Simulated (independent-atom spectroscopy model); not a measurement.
**V₂Cu₃O₈: microprobe k-ratios**

Material: V₂Cu₃O₈, density 4.484 g/cm³ (from a cell in the Crystallography Open Database). Simulated microprobe data: single-scattering Monte Carlo (8000 tracks, Dirac elastic cross sections, Joy-Luo stopping), k-ratios against notional pure-element standards, absorption on the way out, no fluorescence or Coster-Kronig feeding. H to Be give no line. Absorption of lines under 1 keV comes from tables that are poor there, so their k-ratios are uncertain by tens of per cent; lines near an edge of the matrix are ill-defined too.

Input settings:

```yaml
task: "epma"
elements: ["V", "Cu", "O"]
counts: [2, 3, 8]
density: 4.484   # g/cm^3
beam_energy: 15.0   # keV
take_off_angle: 40   # deg
```

Beam 15 keV at normal incidence, take-off angle 40°.

```
 line  mass share (%)  k-ratio  k / mass fraction  escaping fraction  mean depth (nm)
 V Kα            24.2    0.223               0.92               0.97              320
Cu Kα            45.3    0.407               0.90               0.99              240
 O Kα            30.4    0.126               0.41               0.24              430
```

Run: 0.68 s of CPU time on 1 thread of Intel(R) Xeon(R) Processor @ 2.60GHz (shared host), peak memory 0.87 GiB. The time includes the standards where they had not yet been cached.
